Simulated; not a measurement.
**SnP: one input, then a changed one**

The cell is the one relaxed in the Materials Project (mp-475), not relaxed further here; entries there can be hypothetical. The listed cell was then made from it by scaling, straining or moving an atom.

First run: DFT, PBEsol, PAW with the program's default frozen-core files, scalar-relativistic.

Command: `dft run input.yaml --threads 1 --pin off --max-ram 2048MiB --backend cpu --events-out ev --progress --plain --runs-dir out` The run took 2.8 s on 1 thread of AMD EPYC 7R43 64-Core Processor (Zen 3), with other jobs on the host, peak memory 0.43 GiB.

```yaml
crystal:
  lattice:
    - [0.0, 2.8068563187, 2.8068563187]
    - [2.8068563187, 0.0, 2.8068563187]
    - [2.8068563187, 2.8068563187, 0.0]
  atoms:
    - { symbol: Sn, position: [0.5, 0.5, 0.5] }
    - { symbol: P, position: [0.0, 0.0, 0.0] }
kpoints:
  mp_grid: { grid: [10, 10, 10] }
scf:
  occupations: { method: fermi_dirac, width: 0.05 }
hamiltonian:
  xc: pbesol
  pseudopotentials: { kind: paw }
output:
  forces: true
  stress: true
  eigenvalues: true
  efg: { contact_densities: true }
```

Result: converged; pressure -3.89 GPa; 7 SCF iterations.

Spin–orbit coupling is left out, though it moves levels of the heavy atoms by tenths of an eV or more.

A second run of a changed input logged this at its end:

```
Error: inconsistent input (scf.occupations.method, magnetization): a σ = 0 step fill (method: fixed, or a smearing width below the step floor) cannot realise an odd electron count (19) without a locked total moment — the per-k integer fill puts the same N_el/2 bands in each spin channel; set magnetization.spin_polarized: true with magnetization.spin_locking.lock_magnetization: hard and an odd magnetization.initial_magnetization (the unpaired electron then fills one channel), or use a smearing method with a finite width, such as fermi_dirac
```

Q: What was wrong with the input?

A: Fixed occupations whatever the gap, by this change (others could give a like log):
```diff
@@ -10,5 +10,6 @@
   mp_grid: { grid: [10, 10, 10] }
 scf:
-  occupations: { method: fermi_dirac, width: 0.05 }
+  occupations: { method: fixed }
+  max_iter: 60
 hamiltonian:
   xc: pbesol
```
